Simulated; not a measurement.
# Structure optimisation: vanadium, bcc

Method: DFT, PBE, plane waves (420 eV) with PAW, scalar-relativistic.

k-point mesh 15×15×15, Fermi-Dirac smearing 0.1 eV, no spin polarisation. Cell and atoms relax.

Starting structure:

```
V
1.0
    -1.51200    1.51200    1.51200
     1.51200   -1.51200    1.51200
     1.51200    1.51200   -1.51200
V
1
Direct
  0.00000 0.00000 0.00000
```

Question: What cell does the relaxation end in?

Answer: Im-3m with a = 2.998 Å; 13.48 Å³ per atom against 13.83 at the start (-2.5 %).

Question: How much energy does the relaxation gain?

Answer: 4.9 meV per atom.

Path of the relaxation (the plane waves are chosen anew near the end, which can shift the energy a little):

```json
{"step": "0", "E − E(final) (meV/atom)": "4.93", "V (Å³/atom)": "13.827", "P (GPa)": "-4.41", "max force (eV/Å)": "0.000"}
{"step": "1", "E − E(final) (meV/atom)": "-0.11", "V (Å³/atom)": "13.428", "P (GPa)": "0.65", "max force (eV/Å)": "0.000"}
{"step": "2", "E − E(final) (meV/atom)": "-0.18", "V (Å³/atom)": "13.478", "P (GPa)": "-0.02", "max force (eV/Å)": "0.000"}
{"step": "3", "E − E(final) (meV/atom)": "0.00", "V (Å³/atom)": "13.478", "P (GPa)": "-0.02", "max force (eV/Å)": "0.000"}
```

Run time: the PBE relaxation behind this took 5.4 s on one thread (processor not recorded). The program was a development build.
